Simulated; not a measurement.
## LiPd: all-electron results

```yaml
crystal:
  lattice:
    - [2.76700, 0.00000, 0.00000]
    - [-1.38350, 2.39629, 0.00000]
    - [0.00000, 0.00000, 4.14900]
  atoms:
    - { symbol: Li, position: [0.66667, 0.33333, 0.00000] }
    - { symbol: Pd, position: [0.00000, 0.00000, 0.50000] }
```

Atom numbers follow the list: Li1, Pd2.

The cell is COD entry 1540314, as deposited and not checked against the literature; nothing was relaxed.

Spin polarisation is left out, and whether a magnetic state lies lower isn't shown here.

All numbers are computed: DFT, PBE, all-electron LAPW, scalar-relativistic; DFT, PBE, PAW with the program's default frozen-core files, scalar-relativistic.

For LAPW: a Γ-centred 14×14×8 k mesh, Fermi–Dirac smearing of 0.05 eV, basis error target 0.25 meV/atom, no spin polarisation. PAW takes a cutoff of 420 eV at this cell. The runs share mesh, smearing and spin set-up. Values come from LAPW unless marked.

```json
{
  "Pressure at this cell": "2.32 GPa",
  "Volume per atom": "13.76 Å³"
}
```

(1) Predict this quantity. Stress xx, yy, zz (compression positive).

(2) Give the computed value. Band gap.

(3) Give the computed value. Density of states at the Fermi level (0.2 eV bin).

(4) Löwdin charges (with 0.48 e of the cell spilling out of the atomic basis, so their sizes and signs hang on that basis): what does the calculation give?

(5) Bader charges (from the PAW run): what does the calculation give?

## Answers

(1) 2.75, 2.75, 1.44 GPa.

(2) none: with an odd electron count and no spin polarisation the bands can't all be full, a metal in this set-up (spin order or a larger cell could open a gap).

(3) 0.54 states/eV per cell.

(4) Li1 0.07, Pd2 0.42 e.

(5) Li1 +0.83, Pd2 -0.83 e.

Timing: of two timed runs behind this (inputs of 2 atoms), the shorter took 29 s of wall time and the longer 89 s, on one thread of Arm Neoverse N1. Launch command: `dft run input.yaml --threads 1 --pin off --max-ram 2048MiB --backend cpu --events-out ev --progress --plain --runs-dir out`. The hosts were shared, so the times are rough. The program was a development build.
